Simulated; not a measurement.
# ZrTiN2 (R-3m): notebook, part 2 of 2

### Step 4. Relaxation of cell and atoms, PBE0

Input file input:

```
crystal:
  lattice:
    - [1.5739121241, 0.9086985885, 5.1181518042]
    - [-1.5739121241, 0.9086985885, 5.1181518042]
    - [0.0, -1.8173971771, 5.1181518042]
  atoms:
    - { symbol: Zr, position: [0.5, 0.5, 0.5] }
    - { symbol: Ti, position: [0.0, 0.0, 0.0] }
    - { symbol: "N", position: [0.256326, 0.256326, 0.256326] }
    - { symbol: "N", position: [0.743674, 0.743674, 0.743674] }
hamiltonian:
  xc: pbe0
  pseudopotentials: { kind: paw }
kpoints:
  mp_grid: { grid: [6, 6, 6] }
scf:
  occupations: { method: fermi_dirac, width: 0.05 }
output:
  forces: true
  stress: true
  eigenvalues: true
relax:
  f_tol: 0.01
  max_steps: 40
  cell: { stress_tol: 0.05 }
```

Potentials or basis: built-in PAW.

The log of the run:

```text
basis.fft_grid_basis auto: the FFT boxes are laid along the combinations [[1, 0, -1], [0, 1, -1], [0, 0, 1]] of the cell's own vectors, 3.148, 3.148 and 5.431 Å long. The dense box has 24×24×40 points. Along the cell's own vectors, as sized, it would have 40×40×40, 2.78 times as many. Of the 12 symmetry operations that the crystal satisfies within crystal.symmetry.tolerance (time reversal apart; of a slab, those that keep its plane) the dense box along the cell's own vectors carries 12, and the one as laid loses 8 of those. basis.fft_grid_basis: typed keeps the cell's own vectors: state it where this run's energies or levels are differenced outside the engine with another run's, or held beside a run that keeps those vectors.
GPUs: using 1 of 1 available (devices: 1).
Engine: dft, x86_64-unknown-linux-gnu
Pseudopotentials: kind: paw
Pseudopotential: Zr, paw, valence charge 12, recommended cutoff 420 eV (normal), Zr.paw
Pseudopotential: Ti, paw, valence charge 12, recommended cutoff 420 eV (normal), Ti.paw
Pseudopotential: N, paw, valence charge 5, recommended cutoff 420 eV (normal), N.paw
Functional definition: PBE0
  parameter a = 0.25
  parameter kappa = 0.804
  parameter beta = 0.06672455060314922
  exchange = (1 - a)*pbe_x(kappa = kappa, mu = beta*pi^2/3) + a*exact_x
  correlation = pbe_c(beta = beta)
device memory: the entry about to start is reckoned to put 0.7 GiB on a device that reports 41.7 GiB free (of which the cap on the GPU budget leaves the run 18.0 GiB)
GPU FFT provider: cuFFT
GPU libraries: cuBLAS 13.8.2, cuFFT 12.4.0, cuSOLVER 12.3.4
Crystal: 4 atoms, lattice volume = 43.920 Å³
Basis set: ecut = 420 eV, 845 PW (Γ), FFT grids on a1−a3, a2−a3, a3, exchange–correlation on 48×48×80 points (8 copies of the dense FFT grid, shifted against one another)
Bands: 21, of which v1, the nominal top of the filled ones, is band 17 counted from 1 (16 counted from 0)
Symmetry: 12 space group operations
Space group: R-3m (ITA 166), of the structure as read, at distance tolerance 3.5e-5 Å
k-points: 32 of 216
Non-local potential: Zr, projectors of the file, l = 0: 3, l = 1: 2, l = 2: 2, l = 3: 2
Non-local potential: Ti, projectors of the file, l = 0: 3, l = 1: 2, l = 2: 3, l = 3: 1
Non-local potential: N, projectors of the file, l = 0: 2, l = 1: 2, l = 2: 1
PAW form: soft (Blöchl's): semilocal exchange-correlation on the pseudo side does not see the compensation charge
PAW frozen core: Zr, regenerated for the run's functional, and the local potential with it (the file was generated under x = pbe(κ = 0.804, μ = 0.2195149727645171), c = pbe(β = 0.06672455060314922))
PAW frozen core: Ti, regenerated for the run's functional, and the local potential with it (the file was generated under x = pbe(κ = 0.804, μ = 0.2195149727645171), c = pbe(β = 0.06672455060314922))
PAW frozen core: N, regenerated for the run's functional, and the local potential with it (the file was generated under x = pbe(κ = 0.804, μ = 0.2195149727645171), c = pbe(β = 0.06672455060314922))
PAW one-centre angular grid: Zr, 590 points (default); XC on 64 Gauss nodes
PAW one-centre angular grid: Ti, 590 points (default); XC on 64 Gauss nodes
PAW one-centre angular grid: N, 110 points (default); XC on 64 Gauss nodes
Initial density: superposition of atomic densities (neutral atoms: chi_scale 0, normalization atom), corrected by the library's trained network
Initial wavefunctions: pseudopotential atomic-orbital guess
GPU buffer pool allocated for 23040 grid points (all kernels)
GPU transforms: local potential and band sums: pruned to the plane-wave sphere, on 24×24×40
Functional: x = pbe(κ = 0.804, μ = 0.2195149727645171), c = pbe(β = 0.06672455060314922), warm-up for x = 0.75 pbe(κ = 0.804, μ = 0.2195149727645171) + 0.25 exact, c = pbe(β = 0.06672455060314922)
SCF iter   1: F=—  HF=-7458.258714 eV  |F-HF|=—  |Δ(HF+E_count)|=         —  Δρ=2.98e-3  dr2=8.27e-3  ethr=1.77e-3  ⟨swp⟩=5.0  Hψ=2743  notcnv=0
preconditioner: auto → Kerker (q_TF=auto, 2.614 Å⁻¹)  [metal: Δε(μ)=0.037 eV  Ē_g=8.378 eV  σ=0.050 eV  W_gap=0.18  n_scr=16 (ndim 8)  ℏωp=23.8 eV  f_vac=0.000  D(μ)=1.34/eV (n_scr^D=8)]
SCF iter   2: F=—  HF=-7458.259383 eV  |F-HF|=—  |Δ(HF+E_count)|=   6.69e-4  Δρ=1.68e-3  dr2=3.12e-3  ethr=2.43e-5  ⟨swp⟩=3.2  Hψ=1724  notcnv=0
iter 3 solved again at ethr=1.22e-7 eV; its pass at ethr=9.17e-6 eV (dr2=4.15e-5 eV) is discarded
SCF iter   3: F=—  HF=-7458.259214 eV  |F-HF|=—  |Δ(HF+E_count)|=   1.70e-4  Δρ=3.83e-4  dr2=6.06e-5  ethr=1.22e-7  ⟨swp⟩=4.8  Hψ=3141  notcnv=0
eigensolver tolerance schedule calibrated: the retry pair's looser diagonalisation under-reported the residual by θ = 0.32 (0.17/decade); ethr = c·dr2/N_el runs at the constant in force after the calibration composes with the one it found (an armed cap, an earlier calibration), c = 3.5e-2
[... 495 lines left out ...]
  Residual-converged pass: ⟨swp⟩=3.0  Hψ=1278  notcnv=0  max |occ|·‖R‖ = 1.3e-7 eV (tolerance 1.3e-7 eV)  dr2=1.60e-12  dr2_onsite=3.43e-14  max |Δocc| = 5.7e-14
hybrid outer 2: dexx = +2.757e-12 eV, tail = 2.98e-12 eV, Δε = 3.93e-6 eV (about 1.11e-6 eV left of the loop's levels), ΔF = 3.34e-6 eV/Å (tail 4.73e-5)
relax step   9: F+E_penalty+E_count = -7459.86321851 eV  Δ(F+E_penalty+E_count) = +1.811e-5 eV  max|allowed force component| = 4.040e-5 eV/Å  Δτ_max = 0.0000 Å  P = -0.002 GPa  Ω = 42.352 Å³  stress off target by 2.56e-3 GPa  SCF on the basis re-selected at this cell (its energy is not comparable with the rows above)  (9 SCF iters)
basis re-selected at this cell: Δ(F+E_penalty+E_count) = +1.811e-5 eV, ΔP = -0.001 GPa vs the last step (what re-selecting the basis moved, of the pressure what is left beyond the Pulay correction that the steps carried, after the strain that the cell walked since its last selection, with what the two solves' SCF thresholds leave and, on support functions, any second-order correction that the steps lacked; it is no measure of the basis error at this ecutwfc). This SCF's stress stands 2.56e-3 GPa from its target on what of the cell is left free (relax.cell.stress_tol is 5.00e-2 GPa) and its largest allowed force component is 4.04e-5 eV/Å (relax.f_tol is 1.00e-2 eV/Å): within both
hybrid SCF converged: 2 outer / 9 inner (+0 warm-up), last move |dexx| = 2.76e-12 eV, tail = 2.98e-12 eV
Stability not checked: this state was not tested for a lower state beside it, because the functional holds exact exchange (a hybrid, or Hartree-Fock), whose exchange loop this test does not read (fock_operator; see scf.lower_state_search)
Free energy (F): -7459.863219 eV
Frozen-core exchange: fock
Harris-Foulkes:  -7459.863219 eV  (|F-HF|=9.09e-13)
Internal energy: -7459.860577 eV  (E = F + TS)
E sigma→0 (E₀):  -7459.861898 eV
Entropy (-TS):   -0.002642 eV (-0.660 meV/atom)
Fermi energy:    18.221233 eV
--- Per-component energies (eV) ---
  E_band       = -188.826000
  E_kinetic    = 876.006560
  E_local      = -1397.401659  (includes V_loc(G=0)·N_el)
  E_nonlocal   = 168.627339
  E_hartree    = 499.645525
  E_xc         = -298.027036
  E_vxc        = -366.161918  (∫ρ·V_xc dr)
  E_exx        = -112.529297  (= α·E_x^exact, valence–valence)
  E_paw        = -4229.025949  (= ΣΔE_a)
  E_vpaw       = -244.129086  (= ΣTr[D̂ρ^β])
  E_aug_tail   = 0.000323  (compensation charges beyond the density's cutoff)
  E_ewald      = -2966.564013
  E_core_change = -0.592369  (= ΣΔE_core)
  E_smearing   = -0.002642  (= −TS)
  E_closure    = -0.000000  (closes the sum)
  Σ components = -7459.863219   (vs F -7459.863219, Δ=0.00e0)
--- Forces (eV/Å), atoms counted from 1 ---
  atom   1  Zr     0.00000000     0.00000000     0.00000000
  atom   2  Ti     0.00000000    -0.00000000     0.00000000
  atom   3  N     -0.00000000    -0.00000000     0.00004040
  atom   4  N      0.00000000     0.00000000    -0.00004040
  max |Σ_I F_I| component: 1.72e-26 eV/Å
--- Stress (GPa, compression-positive) ---
       -0.001683       0.000000       0.000000
        0.000000      -0.001683       0.000000
       -0.000000       0.000000      -0.002558
  P = ⅓ Tr σ = -0.0020 GPa (-0.020 kbar)
--- Band table (eV; the first three rows and the last of 32) ---
  k-point 0: bands = ["-45.4207", "-35.6604", "-20.1583", "-19.8840", "-19.8840", "-12.6883", "-11.8379", "-11.8379", "-1.6190", "1.1799", "8.2194", "10.7563", "10.7563", "14.4530", "14.4530", "14.5322", "17.1599", "17.1599", "17.3454", "19.6996", "19.6996"]
  k-point 1: bands = ["-45.4091", "-35.6186", "-20.1326", "-19.9844", "-19.9058", "-12.6123", "-12.2139", "-11.9116", "-1.0871", "0.8092", "8.9185", "11.0203", "11.0398", "12.1329", "13.4200", "13.5176", "16.9875", "18.8840", "19.0465", "20.2035", "20.3560"]
  k-point 2: bands = ["-45.3863", "-35.5344", "-20.1817", "-20.0798", "-19.9486", "-12.9027", "-12.4454", "-12.0538", "-0.2391", "0.4118", "9.7456", "10.0698", "11.2711", "11.4875", "12.1111", "12.4976", "16.7603", "18.8987", "20.2252", "20.6062", "21.7087"]
  k-point 31: bands = ["-45.4204", "-35.6617", "-20.1362", "-19.8843", "-19.8843", "-12.7685", "-11.8395", "-11.8395", "-0.3421", "-0.3190", "10.7376", "10.9480", "11.9498", "11.9498", "12.2239", "12.2239", "18.6577", "18.6577", "18.9554", "19.3321", "19.9266"]
--- Relaxed structure (7 steps of the walk, 7 accepted, 2 SCFs on fresh bases) ---
  F+E_penalty+E_count = -7459.86321851 eV   max|allowed force component| = 4.040e-5 eV/Å   (the final SCF, on the basis selected at the relaxed cell)
  cell:  # Å, volume = 42.3520 Å³
    - [1.5556846322027522, 0.8981749411599729, 5.0517285794572295]
    - [-1.5556846322027522, 0.8981749411599729, 5.0517285794572295]
    - [1.67031921046577e-32, -1.796349882369296, 5.051728579448454]
  atoms:
    - { symbol: Zr, position: [0.49999999999999983, 0.49999999999999983, 0.4999999999999999] }
    - { symbol: Ti, position: [-1.129785088027115e-19, -1.1297850880271142e-19, -1.1297850879949473e-19] }
    - { symbol: N, position: [0.25577565041111266, 0.25577565041111266, 0.2557756504111127] }
    - { symbol: N, position: [0.744224349588887, 0.744224349588887, 0.7442243495888871] }
```

Run time: 8 min. Hardware: 1 × NVIDIA H100 80GB HBM3 with 2 threads of AMD EPYC 7R13 (Zen 3), shared host; peak memory 3.4 GiB.

What came out:

| Property | Result |
| --- | --- |
| Free energy | -7459.8632 eV |
| Relaxed volume | 10.59 Å³/atom |
| Relaxed cell | a = 5.362 Å, b = 5.362 Å, c = 5.362 Å, α = 33.73°, β = 33.73°, γ = 33.73° |
| Space group after relaxing (to 0.05 Å) | R-3m (No. 166) |
| Energy gained by relaxing | 13.0 meV/atom |
| Ionic steps | 9 |
| Pressure after relaxing | 0.0 GPa |
| Band gap on the k mesh | none (metal or under the smearing width) |

The path:
```tsv
step	energy change (eV)	largest force (eV/Å)	volume (Å³)
1	0.0000	0.2263	43.92
2	-0.0466	0.2370	41.83
3	-0.0547	0.0287	42.43
4	-0.0549	0.0131	42.38
5	-0.0549	0.0024	42.36
6	-0.0549	0.0001	42.37
7	-0.0520	0.0004	42.37
8	-0.0520	0.0000	42.35
9	-0.0520	0.0000	42.35
```

Final structure:
```cif
data_structure
_symmetry_space_group_name_H-M 'P 1'
_symmetry_Int_Tables_number 1
_cell_length_a 5.3616
_cell_length_b 5.3616
_cell_length_c 5.3616
_cell_angle_alpha 33.734
_cell_angle_beta 33.734
_cell_angle_gamma 33.734
_cell_volume 42.35
loop_
_atom_site_label
_atom_site_type_symbol
_atom_site_fract_x
_atom_site_fract_y
_atom_site_fract_z
_atom_site_occupancy
Zr1 Zr 0.50000 0.50000 0.50000 1
Ti1 Ti 0.00000 0.00000 0.00000 1
N1 N 0.25578 0.25578 0.25578 1
N2 N 0.74422 0.74422 0.74422 1
```

Levels at points of the mesh, in eV from the Fermi level:
| k point | band 15 | band 16 | band 17 | band 18 | band 19 | band 20 |
| --- | --- | --- | --- | --- | --- | --- |
| (0.00, 0.00, 0.00) | -3.77 | -3.69 | -1.06 | -1.06 | -0.88 | 1.48 |
| (0.00, 0.00, -0.50) | -6.31 | -6.14 | -0.93 | -0.87 | 2.39 | 2.61 |
| (0.00, -0.50, -0.50) | -4.86 | -4.74 | -4.58 | 2.28 | 2.52 | 3.08 |
| (-0.50, -0.50, -0.50) | -6.00 | -6.00 | 0.44 | 0.44 | 0.73 | 1.11 |

Caveat: the k mesh is coarse (spacing up to 0.39 Å⁻¹), so the values aren't converged, least of all with exact exchange; the plane-wave basis is chosen anew once the cell has moved, so the energies of steps on either side of that aren't comparable; the pressure holds a Pulay correction of +0.4 GPa for the finite cutoff; the PAW data sets come from PBE, with cores solved anew for the run's functional, which leaves a small shift of forces and pressure.

### Step 5. The runs side by side

```tsv
task	level	cell	k mesh	mesh quality	gap on the mesh (eV)	pressure (GPa)	relaxed volume (Å³/atom)
relaxation of cell and atoms	HSE06	relaxed	6 × 6 × 6	coarse	none	0.0	10.59
single point	PBE0	as given	8 × 8 × 8	not flagged	none	-9.6	-
relaxation of cell and atoms	PBE0	relaxed	6 × 6 × 6	coarse	none	0.0	10.59
```

Alike in all rows: potentials or basis built-in PAW; no spin polarisation; cutoff (eV) 420; smearing fermi-dirac 0.05 eV.

Caveats: some runs use coarse meshes; the PAW data sets come from PBE, with cores solved anew for the run's functional, which leaves a small shift of forces and pressure; the plane-wave basis is chosen anew once the cell has moved, so the energies of steps on either side of that aren't comparable (some runs); the thresholds are loose for stress (some runs).

Absolute energies hang on the potentials; compare differences alone.
